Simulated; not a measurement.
# RbBr: one cell under several functionals

Aim: hold the geometry of RbBr and change the functional (LDA, PBEsol, r²SCAN), with LAPW and PAW, to see how pressure and electronic structure move. Some runs scale the volume too.

Program: an electronic-structure code. Level of theory: DFT, scalar-relativistic, functionals as named in each step. These are calculated values, not measurements.

### 1 The starting structure

Symmetry: Fm-3m, No. 225, cubic system. Conventional cell: a = 6.855 Å, b = 6.855 Å, c = 6.855 Å, α = 90.00°, β = 90.00°, γ = 90.00°. Rb (site symmetry m-3m) is surrounded by 6 Br at 3.43 Å. Br (site symmetry m-3m) has 6 Rb at 3.43 Å as nearest neighbours.

Coordinates:

```
Rb Br
1.0
     0.00000    3.42750    3.42750
     3.42750    0.00000    3.42750
     3.42750    3.42750    0.00000
Rb Br
1 1
Direct
  0.00000 0.00000 0.00000
  0.50000 0.50000 0.50000
```

Atoms are numbered in the order of the input: Rb1, Br2.

### 2 LDA, LAPW

input.yaml

```yaml
crystal:
  lattice:
    - [0.0, 3.4275, 3.4275]
    - [3.4275, 0.0, 3.4275]
    - [3.4275, 3.4275, 0.0]
  atoms:
    - { symbol: Rb, position: [0.0, 0.0, 0.0] }
    - { symbol: Br, position: [0.5, 0.5, 0.5] }
kpoints:
  mp_grid: { grid: [7, 7, 7] }
  band_path:
    path:
      - [0.0, 0.0, 0.0]
      - [0.5, 0.0, 0.5]
      - [0.625, 0.25, 0.625]
      - [0.375, 0.375, 0.75]
      - [0.0, 0.0, 0.0]
      - [0.5, 0.5, 0.5]
      - [0.5, 0.25, 0.75]
      - [0.5, 0.0, 0.5]
    npoints: 5
scf:
  occupations: { method: fermi_dirac, width: 0.03 }
hamiltonian:
  xc: lda
  pseudopotentials: { kind: all_electron, lapw: { basis_error: 0.001 } }
output:
  forces: true
  stress: true
  eigenvalues: true
```

Launch:

```sh
> dft run input.yaml --threads 1 --pin off --max-ram 2048MiB --backend cpu --events-out ev --progress --plain --runs-dir out
```

### 3 LDA, PAW

input.yaml, as its differences from that of step 2:

```diff
@@ -25,3 +25,3 @@
   xc: lda
-  pseudopotentials: { kind: all_electron, lapw: { basis_error: 0.001 } }
+  pseudopotentials: { kind: paw }
 output:
@@ -30 +30,2 @@
   eigenvalues: true
+  efg: { contact_densities: true }
```

### 4 PBEsol, LAPW

input.yaml, as its differences from that of step 3:

```diff
@@ -24,4 +24,4 @@
 hamiltonian:
-  xc: lda
-  pseudopotentials: { kind: paw }
+  xc: pbesol
+  pseudopotentials: { kind: all_electron, lapw: { basis_error: 0.001 } }
 output:
@@ -30,2 +30 @@
   eigenvalues: true
-  efg: { contact_densities: true }
```

### 5 PBEsol, PAW

input.yaml, as its differences from that of step 4:

```diff
@@ -25,3 +25,3 @@
   xc: pbesol
-  pseudopotentials: { kind: all_electron, lapw: { basis_error: 0.001 } }
+  pseudopotentials: { kind: paw }
 output:
@@ -30 +30,6 @@
   eigenvalues: true
+  efg: { contact_densities: true }
+  write_density: true
+  write_potential: true
+  elf: true
+  volumetric_format: npy
```

### 6 r²SCAN, LAPW

input.yaml, as its differences from that of step 5:

```diff
@@ -24,4 +24,4 @@
 hamiltonian:
-  xc: pbesol
-  pseudopotentials: { kind: paw }
+  xc: r2scan
+  pseudopotentials: { kind: all_electron, lapw: { basis_error: 0.001 } }
 output:
@@ -30,6 +30 @@
   eigenvalues: true
-  efg: { contact_densities: true }
-  write_density: true
-  write_potential: true
-  elf: true
-  volumetric_format: npy
```

### 7 r²SCAN, PAW

input.yaml, as its differences from that of step 6:

```diff
@@ -25,3 +25,3 @@
   xc: r2scan
-  pseudopotentials: { kind: all_electron, lapw: { basis_error: 0.001 } }
+  pseudopotentials: { kind: paw }
 output:
@@ -30 +30,6 @@
   eigenvalues: true
+  efg: { contact_densities: true }
+  write_density: true
+  write_potential: true
+  elf: true
+  volumetric_format: npy
```

### 8 r²SCAN, LAPW, volume × 1.04

input.yaml

```yaml
crystal:
  lattice:
    - [0.0, 3.4726038566, 3.4726038566]
    - [3.4726038566, 0.0, 3.4726038566]
    - [3.4726038566, 3.4726038566, 0.0]
  atoms:
    - { symbol: Rb, position: [0.0, 0.0, 0.0] }
    - { symbol: Br, position: [0.5, 0.5, 0.5] }
kpoints:
  mp_grid: { grid: [7, 7, 7] }
scf:
  occupations: { method: fermi_dirac, width: 0.03 }
hamiltonian:
  xc: r2scan
  pseudopotentials: { kind: all_electron, lapw: { basis_error: 0.001 } }
output:
  forces: true
  stress: true
  eigenvalues: true
```

### 9 r²SCAN, PAW, volume × 1.04

input.yaml, as its differences from that of step 8:

```diff
@@ -14,3 +14,3 @@
   xc: r2scan
-  pseudopotentials: { kind: all_electron, lapw: { basis_error: 0.001 } }
+  pseudopotentials: { kind: paw }
 output:
@@ -19 +19,2 @@
   eigenvalues: true
+  efg: { contact_densities: true }
```

(Steps that only read results are left out.)

What does the calculation give? Wanted: pressure, LDA; pressure, PBEsol; pressure, r²SCAN; pressure, r²SCAN, LAPW, volume × 1.04; gap, LDA; gap, PBEsol; gap, r²SCAN.

As calculated:

| quantity | value |
| --- | --- |
| pressure, LDA (LAPW) | -1.24 GPa |
| pressure, PBEsol (LAPW) | -0.06 GPa |
| pressure, r²SCAN (LAPW) | 0.46 GPa |
| pressure, r²SCAN, LAPW, volume × 1.04 | -0.12 GPa |
| gap, LDA | 3.95 eV |
| gap, PBEsol | 4.21 eV |
| gap, r²SCAN | 4.97 eV |

What this shows: LAPW pressures run LDA (-1.2 GPa) < PBEsol (-0.1 GPa) < r²SCAN (0.5 GPa); a lower pressure means a smaller equilibrium volume. Gaps: LDA 3.95, PBEsol 4.21, r²SCAN 4.97 eV. These are Kohn-Sham gaps; semilocal ones mostly lie below the measured gap. A straight line through the two r²SCAN volumes puts zero pressure near 41.55 Å³/atom. Over the pairs set side by side here (LDA, PBEsol, r²SCAN, r²SCAN), PAW stays within 0.01 GPa of LAPW.

Cost: 8 timed runs behind this (inputs of 2 atoms) took 4 to 9 s of wall time each (median 6.6 s), on one thread of Arm Neoverse V1. The hosts were shared, and the program was a development build.
